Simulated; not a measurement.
Clamped-ion strain scan in ZnCdSe₂

All numbers below come from DFT PBE, scalar-relativistic, plane waves, PAW. Settings: plane waves to 420 eV, k-mesh 8×8×6 (Γ-centred), Gaussian smearing 0.05 eV. No spin polarisation. Energies are free energies at this smearing, counted from the undisturbed cell; pressure is positive in compression.

Reference structure (as given, not relaxed at this level; it stands at 1.7 GPa, and it needn't be the usual structure):

```
Zn Cd Se
1.0
     4.15045    0.00000    0.00000
     0.00000    4.15045    0.00000
     0.00000    0.00000    5.96197
Zn Cd Se
1 1 2
Direct
  0.50000 0.50000 0.50000
  0.00000 0.00000 0.00000
  0.00000 0.50000 0.72608
  0.50000 0.00000 0.27392
```

The cell is strained by ε times the Voigt pattern (0, 0, 1, 0, 0, 0) (xx, yy, zz, yz, xz, xy; engineering shear) with fractional coordinates fixed.

```tsv
ε	ΔE (meV/atom)
-0.1500	194.3
-0.0750	56.7
0.0000	0.0
0.0375	-1.8
0.1125	40.3
0.1500	81.1
```

Predict the stress summed along the pattern (GPa, tension positive) at each point.

```
      ε  stress summed along the pattern (GPa, tension positive)
-0.1500                                                   -15.14
-0.0750                                                    -7.92
 0.0000                                                    -1.69
 0.0375                                                     1.05
 0.1125                                                     5.78
 0.1500                                                     7.77
```

Timing: 6 of the runs behind this (PBE single point; inputs of 4 atoms) took 15 to 20 s of wall time each (median 18 s), on one thread (processor not recorded). The program was a development build.
